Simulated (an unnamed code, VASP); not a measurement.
**One calculation of MgB3, two programs**

File INCAR:

```
SYSTEM = MgB3
PREC = Accurate
ENCUT = 520
EDIFF = 1E-7
ISMEAR = 0
SIGMA = 0.1
LREAL = .FALSE.
LASPH = .TRUE.
NELM = 100
ALGO = Fast
ISIF = 2
LWAVE = .FALSE.
LCHARG = .FALSE.
GGA = PS
NBANDS = 14
```

The input KPOINTS:

```
Automatic mesh
0
G
  16 16 16
  0 0 0
```

The input POSCAR:

```
MgB3
1.0
   -1.8261230166      1.8261230166      3.7748961842
    1.8261230166     -1.8261230166      3.7748961842
    1.8261230166      1.8261230166     -3.7748961842
Mg B
1 3
Direct
    0.0000000000      0.0000000000      0.0000000000
    0.5000000000      0.5000000000      0.0000000000
    0.7500000000      0.2500000000      0.5000000000
    0.2500000000      0.7500000000      0.5000000000
```

Input for the unnamed code:

```yaml
crystal:
  lattice:
    - [-1.8261230166, 1.8261230166, 3.7748961842]
    - [1.8261230166, -1.8261230166, 3.7748961842]
    - [1.8261230166, 1.8261230166, -3.7748961842]
  atoms:
    - { symbol: Mg, position: [0.0, 0.0, 0.0] }
    - { symbol: B, position: [0.5, 0.5, 0.0] }
    - { symbol: B, position: [0.75, 0.25, 0.5] }
    - { symbol: B, position: [0.25, 0.75, 0.5] }
basis:
  ecutwfc: 420
kpoints:
  mp_grid: { grid: [16, 16, 16] }
hamiltonian:
  xc: pbesol
scf:
  occupations: { method: gaussian, width: 0.1 }
output:
  forces: true
  stress: true
  eigenvalues: true
```

Alike in both runs: task single point; functional PBEsol; k mesh 16 × 16 × 16; occupations gaussian, width 0.1 eV; no spin polarisation.

|  | VASP | unnamed code |
| --- | --- | --- |
| version | VASP 6.6.1 | unnamed code |
| potentials or method | VASP PAW PBE potentials, release 64 (Mg, B) | scalar-relativistic, plane waves, PAW |
| plane-wave cutoff (eV) | 520 | 420 |
| valence electrons in the cell | 11 | 19 |

|  | VASP | unnamed code | unnamed code less VASP |
| --- | --- | --- | --- |
| gap on the k mesh at the Fermi level (eV) | none | none | - |
| pressure (GPa) | -24.3 | -24.2 | +0.11 |
| largest component of the traceless stress (GPa) | 1.61 | 1.59 | -0.021 |

A gap of «none» marks a metal or a gap that the smearing closes. With one functional, cell and mesh, what is left measures potentials, basis and numerics. The two sets of potentials don't hold the same shells in valence.

Caveats: so large a pressure means that the cell lies far from this level's equilibrium, or that cutoff or potentials fall short (VASP); the potentials were made for another functional, which shifts forces and pressure (VASP).

Cost of the runs:

- unnamed code: 21 s of wall time on 1 thread (processor not recorded), started by `dft run input.yaml --threads 1 --pin off --max-ram 1331MiB --backend cpu --events-out ev --progress --plain --runs-dir out`.

Each run was timed once on a shared host, so it is rough. A run may also have computed things that aren't shown. The unnamed code was a development build.
